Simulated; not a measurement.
## PH6NO3 — field gradients at the nuclei

The cell is a computed structure from the Materials Project (it need not be an observed phase), taken as it stands.

Space group P2_1/c (No. 14); a = 6.3121, b = 8.2897, c = 8.9531 Å, β = 119.00°.

| site | Wyckoff | site symmetry | x | y | z |
| --- | --- | --- | --- | --- | --- |
| H1 | 4e | 1 | 0.8702 | 0.4551 | 0.6144 |
| H5 | 4e | 1 | 0.8315 | 0.7777 | 0.4618 |
| H9 | 4e | 1 | 0.3592 | 0.7696 | 0.6807 |
| H13 | 4e | 1 | 0.3491 | 0.8525 | 0.5014 |
| H17 | 4e | 1 | 0.2903 | 0.9659 | 0.6353 |
| H21 | 4e | 1 | 0.5759 | 0.9036 | 0.6952 |
| P | 4e | 1 | 0.9417 | 0.6094 | 0.6895 |
| N | 4e | 1 | 0.3961 | 0.8720 | 0.6284 |
| O33 | 4e | 1 | 0.7744 | 0.7316 | 0.5416 |
| O37 | 4e | 1 | 0.8633 | 0.6212 | 0.8256 |
| O41 | 4e | 1 | 0.2111 | 0.6300 | 0.7511 |

One atom of each set is listed.

Level of theory: DFT, r2SCAN, plane waves and PAW, scalar-relativistic, 500 eV cutoff, Γ-centred 4×3×3 k-points, Fermi–Dirac smearing 0.02 eV.

Conventions: |V_zz| ≥ |V_yy| ≥ |V_xx|, η = (V_xx − V_yy)/V_zz, C_Q = eQV_zz/h.

H-2: I = 1, Q = 2.858 mb; ¹⁴N: I = 1, Q = 20.44 mb; ¹⁷O: I = 5/2, Q = -25.58 mb. Nuclear quadrupole moments: year-2017 set (Pyykkö).

```tsv
site	atoms	first shell	V_xx, V_yy, V_zz (10²¹ V/m²)	η	C_Q (MHz)
H1	4	1 P at 1.41 Å	-0.81, -0.82, 1.62	0.00	0.112
H5	4	1 O at 1.02 Å; also 1 O at 1.57 Å	-1.03, -1.27, 2.30	0.10	0.159
H9	4	1 N at 1.05 Å; also 1 O at 1.78 Å	-1.14, -1.20, 2.35	0.03	0.162
H13	4	1 N at 1.04 Å; also 1 O at 1.98 Å	-1.30, -1.37, 2.67	0.03	0.184
H17	4	1 N at 1.05 Å; also 1 O at 1.75 Å	-1.14, -1.18, 2.32	0.02	0.160
H21	4	1 N at 1.03 Å; also 1 O at 2.22 Å	-1.51, -1.60, 3.11	0.03	0.215
P	4	1 H at 1.41 Å, 3 O at 1.52–1.59 Å	-1.54, -2.27, 3.81	0.19	–
N	4	4 H at 1.03–1.05 Å	0.004, 0.88, -0.89	0.99	-0.438
O33	4	1 H at 1.02 Å, 1 P at 1.59 Å, angle 120°	-2.08, -9.50, 11.57	0.64	-7.16
O37	4	1 P at 1.52 Å; also 2 H at 1.57–1.75 Å	-3.18, -5.56, 8.74	0.27	-5.40
O41	4	1 P at 1.52 Å; also 2 H at 1.78–1.98 Å	-3.54, -4.04, 7.58	0.07	-4.69
```

At H9, H13, H17 and H21 V_zz points along its bond to N (within 3°) in each case. At H1, O37 and O41 V_zz points along its bond to P (within 2°) in each case. At H5 V_zz points along its bond to O (within 2°).

P has no stable isotope with a ground-state quadrupole moment in the table, so no C_Q is given.

The largest force is 0.7 eV/Å, so the atoms aren't at the calculated equilibrium and relaxing them would move these values. The lattice is static: at room temperature ammonium may turn and average the couplings of its hydrogen. Where η is near 1 the sign of V_zz means little.

Hardware: 1 thread of Arm Neoverse V2 (aarch64; 8 cores open to the job, memory cap 2.5 GiB, no GPU), a shared host with a load of 0.5 a core. Wall time 2.4 min, CPU time 2.4 min, peak memory 1.8 GiB.
